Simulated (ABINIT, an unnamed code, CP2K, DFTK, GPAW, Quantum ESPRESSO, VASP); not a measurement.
# One calculation of PbO, 8 ways

```
Pb O
1.0
     3.99000    0.00000    0.00000
     0.00000    3.99000    0.00000
     0.00000    0.00000    5.01000
Pb O
2 2
Cartesian
  1.9950 0.0000 3.8076
  0.0000 1.9950 1.2024
  1.9950 1.9950 0.0000
  0.0000 0.0000 0.0000
```

Alike in all runs: task single point; functional PBE; k mesh 7 × 7 × 6; occupations fermi-dirac, width 0.05 eV; no spin polarisation; no spin-orbit coupling. Pressure is positive in compression and, in plane waves, holds the error of the finite cutoff, which the unnamed code's Pulay term estimates and takes out.

```json
{"program and potentials": "unnamed code, unnamed-code PAW (earlier soft set)", "plane-wave cutoff (eV)": "420", "notes": "10 valence electrons an atom on average; Pulay term of +0.19 GPa included", "pressure (GPa)": "2.99", "largest force (eV/Å)": "-"}
{"program and potentials": "ABINIT, JTH PAW PBE v2.0", "plane-wave cutoff (eV)": "626", "notes": "10 valence electrons an atom on average", "pressure (GPa)": "2.93", "largest force (eV/Å)": "-"}
{"program and potentials": "CP2K, POTENTIAL_UZH Pb GTH-PBE-q4, O GTH-PBE-q6; TZVP-MOLOPT-PBE-GTH basis", "plane-wave cutoff (eV)": "-", "notes": "atomic basis; 5 valence electrons an atom on average", "pressure (GPa)": "4.97", "largest force (eV/Å)": "0.240"}
{"program and potentials": "VASP, PBE PAW files O, Pb_d, 520 eV", "plane-wave cutoff (eV)": "520", "notes": "10 valence electrons an atom on average", "pressure (GPa)": "3.05", "largest force (eV/Å)": "-"}
{"program and potentials": "Quantum ESPRESSO, SSSP 1.3 efficiency PBE", "plane-wave cutoff (eV)": "748", "notes": "10 valence electrons an atom on average", "pressure (GPa)": "3.33", "largest force (eV/Å)": "0.086"}
{"program and potentials": "unnamed code, all-electron LAPW, scalar-relativistic", "plane-wave cutoff (eV)": "-", "notes": "-", "pressure (GPa)": "3.00", "largest force (eV/Å)": "-"}
{"program and potentials": "DFTK, PseudoDojo SR PBE 0.4.1 standard (PBE)", "plane-wave cutoff (eV)": "1143", "notes": "10 valence electrons an atom on average", "pressure (GPa)": "3.48", "largest force (eV/Å)": "0.066"}
{"program and potentials": "GPAW, GPAW PAW data sets (gpaw-data 1.2.1)", "plane-wave cutoff (eV)": "800", "notes": "10 valence electrons an atom on average", "pressure (GPa)": "2.26", "largest force (eV/Å)": "0.081"}
```

Force on atom 2 (Pb), eV/Å:

```
                                                    program and potentials      x      y       z
CP2K, POTENTIAL_UZH Pb GTH-PBE-q4, O GTH-PBE-q6; TZVP-MOLOPT-PBE-GTH basis  0.000  0.000   0.240
                                       VASP, PBE PAW files O, Pb_d, 520 eV  0.000  0.000   0.029
                                 Quantum ESPRESSO, SSSP 1.3 efficiency PBE  0.000  0.000   0.086
                              DFTK, PseudoDojo SR PBE 0.4.1 standard (PBE)  0.000  0.000   0.066
                                GPAW, GPAW PAW data sets (gpaw-data 1.2.1)  0.000  0.000  -0.081
```

The pressure spans 2.26 (GPAW, GPAW PAW data sets (gpaw-data 1.2.1)) to 4.97 GPa (CP2K, POTENTIAL_UZH Pb GTH-PBE-q4, O GTH-PBE-q6; TZVP-MOLOPT-PBE-GTH basis), with all-electron results at 3.00. Rows in atomic bases carry the error of their basis and grid, which can be large.

Differences between rows come from potentials, basis sets and numerical settings, since the functional is the same but for its coding. Runs on potential files found faulty are left out.

Every run puts this litharge-type cell under compression, so PBE would favour a larger volume. In this structure, Pb 6s–O 2p antibonding states mix with Pb 6p to form lone pairs that face one another across the gap between layers. Missing dispersion attraction across that gap could account for the pressure, but so could PBE's tendency to make the Pb–O bonds within the layers too long. The trace of the stress can't separate the two, nor show which axis would expand.

Symmetry leaves the height of Pb above the oxygen plane as the only free internal coordinate, hence the purely axial forces. Four of the five listed forces push Pb away from its oxygen plane; GPAW reverses the sign, so the direction of this small relaxation isn't settled. CP2K is the outlier in both pressure and force, perhaps because its four-electron Pb potential freezes the 5d shell, perhaps because of its atomic basis. The agreement of VASP, ABINIT and unnamed-code PAW with the all-electron pressure supports the compression as a PBE result rather than a pseudopotential artefact.

Wall-clock times with 4 atoms in the input: PBE single point in the unnamed code (2 runs), 2.5 to 30 s each on 1 to 2 threads. They ran on various Arm Neoverse and Intel Xeon processors. The times give a sense of scale. The hosts were shared with other jobs. The unnamed code was a development build. The version of Quantum ESPRESSO was 7.5.
